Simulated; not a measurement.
# TlS: the effect of target pressure

Crystal: TlS.

```
CELL_PARAMETERS angstrom
2.00133 1.15547 7.30352
-2.00133 1.15547 7.30352
0.00000 -2.31094 7.30352
ATOMIC_POSITIONS crystal
Tl 0.50000 0.50000 0.50000
Tl 0.00000 0.00000 0.00000
S 0.26490 0.26490 0.26490
S 0.73510 0.73510 0.73510
```

The cell comes from a database or a generator and needn't be the stable form of this composition.

Alike in all runs:

* Program: an electronic-structure code
* Task: relaxation of cell and atoms
* Functional: PBE
* Potentials or basis: built-in PAW
* Cutoff: 420 eV (not typed: the program's choice for these potentials)
* k mesh: 8 × 8 × 8
* Occupations: fermi-dirac, width 0.05 eV
* Spin: no spin polarisation

Each run relaxes the cell or the atoms first.

Task: One run gave: relaxed volume 24.77 Å³/atom. Which target pressure did it use?
A. 2 GPa
B. 5 GPa
C. 20 GPa
D. 30 GPa
E. 10 GPa

Result: A.

| target pressure | relaxed volume (Å³/atom) |
| --- | --- |
| 0 GPa | 25.96 |
| 2 GPa | 24.77 |
| 5 GPa | 23.35 |
| 10 GPa | 21.65 |
| 20 GPa | 19.80 |
| 30 GPa | 18.53 |

Caveats: the plane-wave basis is chosen anew once the cell has moved, so the energies of steps on either side of that aren't comparable; the volume moved by over 15 % (some runs).

Time and hardware: 6 timed runs behind this (PBE cell relaxation; inputs of 4 atoms) took 41 to 72 s of wall time each (median 58 s), on 2 threads of Arm Neoverse N1. Launch command: `dft run input.yaml --threads 2 --pin off --max-ram 5632MiB --backend cpu --events-out ev --progress --plain --runs-dir out`. The hosts were shared, and the program was a development build.
